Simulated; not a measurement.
Migration of Li in Al

These are results of an electronic-structure code, DFT PBE, scalar-relativistic, plane waves, PAW, not measurements. Run with 420 eV cutoff, 3×3×3 k-mesh, Gaussian smearing of 0.10 eV, no spin polarisation.

In a supercell of 27 host sites, interstitial Li hops to an equivalent place, moving 2.65 Å between the relaxed ends. Climbing-image nudged elastic band at fixed cell with images 0 (start) to 6 (end), the path measured over all atoms, converged to 0.05 eV/Å; the order of the saddle wasn't checked, and the small cell leaves errors of about a tenth of an eV.

Command:

```bash
dft run input.yaml --threads 4 --pin off --max-ram 10240MiB --backend cpu --events-out ev --progress --plain --runs-dir out
```

Input:

```yaml
crystal:
  lattice:
    - [-6.0624313821, -6.0624313821, 0.0]
    - [-6.0624313821, 0.0, -6.0624313821]
    - [0.0, -6.0624313821, -6.0624313821]
  atoms:
    - { symbol: Al, position: [0.6666666667, 0.6654556163, 0.6659113356] }
    - { symbol: Al, position: [0.339077378, 0.6638984032, 0.6644427285] }
    - { symbol: Al, position: [0.0152715143, 0.6511991774, 0.6517954254] }
    - { symbol: Al, position: [0.6674865628, 0.3305223392, 0.6670503382] }
    - { symbol: Al, position: [0.3304879559, 0.3352570436, 0.6676154754] }
    - { symbol: Al, position: [-0.0018057311, 0.3337664464, 0.6677878] }
    - { symbol: Al, position: [0.643749154, 0.0230800807, 0.640830682] }
    - { symbol: Al, position: [0.3312075864, -0.0011952903, 0.667613796] }
    - { symbol: Al, position: [0.0191438572, 0.0161843302, 0.6481659527] }
    - { symbol: Al, position: [0.6671693293, 0.6661918409, 0.3320990369] }
    - { symbol: Al, position: [0.3308190954, 0.6674154472, 0.3351667143] }
    - { symbol: Al, position: [-0.0018359047, 0.6675779057, 0.333756673] }
    - { symbol: Al, position: [0.6669004638, 0.3334041586, 0.3330189456] }
    - { symbol: Al, position: [0.3307793624, 0.3342133294, 0.3340684895] }
    - { symbol: Al, position: [-0.0017723581, 0.3333405901, 0.3330856722] }
    - { symbol: Al, position: [0.6668205547, -0.0010860021, 0.3339491508] }
    - { symbol: Al, position: [0.3305780373, -0.0011265258, 0.3354074895] }
    - { symbol: Al, position: [0.0015099524, 0.0, 0.3299664272] }
    - { symbol: Al, position: [0.6451879237, 0.6416058366, 0.0223670934] }
    - { symbol: Al, position: [0.3312703302, 0.6674093957, -0.0009897542] }
    - { symbol: Al, position: [0.0177293017, 0.6488512659, 0.0156239164] }
    - { symbol: Al, position: [0.6668422433, 0.3340215783, -0.0008656296] }
    - { symbol: Al, position: [0.3303115989, 0.3354330672, -0.0008818759] }
    - { symbol: Al, position: [0.0018525005, 0.3286540893, 0.0007120573] }
    - { symbol: Al, position: [0.6410468089, 0.0258220422, 0.0266068274] }
    - { symbol: Al, position: [0.3380905456, -0.0022152687, -0.0018475342] }
    - { symbol: Al, position: [0.0008216562, -0.0004552946, 0.0] }
    - { symbol: Li, position: [0.8165559923, 0.84260937, 0.8395836033] }
basis:
  ecutwfc: 420
  xc_grid: 2
kpoints:
  mp_grid: { grid: [3, 3, 3], shift: [0.0, 0.0, 0.0] }
hamiltonian:
  xc: pbe
scf:
  occupations: { method: gaussian, width: 0.1 }
output:
  forces: true
neb:
  images: 5
  f_tol: 0.05
  max_iterations: 70
  order_check: false
  final_atoms:
    - { symbol: Al, position: [0.6656769125, 0.6646036636, 0.6674093957] }
    - { symbol: Al, position: [0.3311093951, 0.6724107114, 0.6638984032] }
    - { symbol: Al, position: [0.0018333809, 0.6641524287, 0.6674154472] }
    - { symbol: Al, position: [0.682290583, 0.351062635, 0.6488512659] }
    - { symbol: Al, position: [0.3184620921, 0.3486048476, 0.6511991774] }
    - { symbol: Al, position: [0.0004233396, 0.3314974286, 0.6675779057] }
    - { symbol: Al, position: [0.68903376, -0.0214787429, 0.6416058366] }
    - { symbol: Al, position: [0.3325780023, 0.0, 0.6654556163] }
    - { symbol: Al, position: [-0.0012342964, 0.0005026626, 0.6661918409] }
    - { symbol: Al, position: [0.6657847908, 0.6636449322, 0.3354330672] }
    - { symbol: Al, position: [0.3342821421, 0.6638212892, 0.3352570436] }
    - { symbol: Al, position: [0.0007351562, 0.6641126957, 0.3342133294] }
    - { symbol: Al, position: [0.667378724, 0.3351858339, 0.3286540893] }
    - { symbol: Al, position: [0.3344544666, 0.3315276023, 0.3337664464] }
    - { symbol: Al, position: [-0.0002476611, 0.3315609752, 0.3333405901] }
    - { symbol: Al, position: [0.6658010371, 0.0001755766, 0.3340215783] }
    - { symbol: Al, position: [0.3337170049, 0.0008198961, 0.3305223392] }
    - { symbol: Al, position: [-0.0003143877, 0.0002337972, 0.3334041586] }
    - { symbol: Al, position: [0.6648191324, 0.6714238789, -0.0022152687] }
    - { symbol: Al, position: [0.3342804627, 0.6645409197, -0.0011952903] }
    - { symbol: Al, position: [0.0020741562, 0.6639113706, -0.0011265258] }
    - { symbol: Al, position: [0.6666666667, 0.3341549895, -0.0004552946] }
    - { symbol: Al, position: [0.3148326194, 0.3524771905, 0.0161843302] }
    - { symbol: Al, position: [-0.0033669062, 0.3348432857, 0.0] }
    - { symbol: Al, position: [0.6932734941, -0.0256198578, 0.0258220422] }
    - { symbol: Al, position: [0.3074973487, -0.0229175126, 0.0230800807] }
    - { symbol: Al, position: [0.0006158175, 0.000153888, -0.0010860021] }
    - { symbol: Li, position: [0.50625027, 1.1498893256, 0.84260937] }
```

Course of the band:

```tsv
iteration	largest band force (eV/Å)	climbing image	energies over image 0 (eV)
1	5.620	none	0.000 0.875 2.852 3.957 2.846 0.871 0.000
2	3.955	none	0.000 0.306 1.541 2.374 1.524 0.299 0.000
3	0.903	none	0.000 0.095 0.688 1.121 0.664 0.086 0.000
4	0.110	3	0.000 0.085 0.633 1.037 0.605 0.075 0.000
5	0.067	3	0.000 0.081 0.614 1.031 0.602 0.073 0.000
6	0.025	3	0.000 0.080 0.607 1.031 0.597 0.072 0.000
7	0.061	3	0.000 0.080 0.607 1.029 0.597 0.072 0.000
8	0.070	3	0.000 0.082 0.606 1.023 0.599 0.073 0.000
9	0.083	3	0.000 0.082 0.605 1.019 0.599 0.074 0.000
10	0.083	3	0.000 0.086 0.608 1.011 0.605 0.077 0.000
11	0.102	3	0.000 0.094 0.614 0.992 0.614 0.087 0.000
12	0.084	3	0.000 0.105 0.632 0.981 0.635 0.102 0.000
13	0.108	3	0.000 0.111 0.641 0.984 0.648 0.112 0.000
14	0.028	3	0.000 0.106 0.633 0.979 0.642 0.106 0.000
```

Final band:

```csv
image,path (Å),E − E(0) (eV),Li x (Å),Li y (Å),Li z (Å),force on Li (eV/Å)
0,0.00,0.000,-10.059,-10.040,-10.198,0.01
1,0.61,0.106,-9.987,-9.732,-10.461,0.39
2,1.22,0.633,-9.878,-9.420,-10.776,0.82
3,1.82,0.979,-9.795,-9.062,-11.133,0.01
4,2.41,0.642,-9.851,-8.719,-11.478,0.82
5,3.01,0.106,-9.954,-8.422,-11.773,0.41
6,3.60,0.000,-10.040,-8.177,-12.079,0.01
```

Barrier 0.98 eV. The run took 17 min on 4 threads of Arm Neoverse V1, with other jobs on the host, peak memory 3 GiB.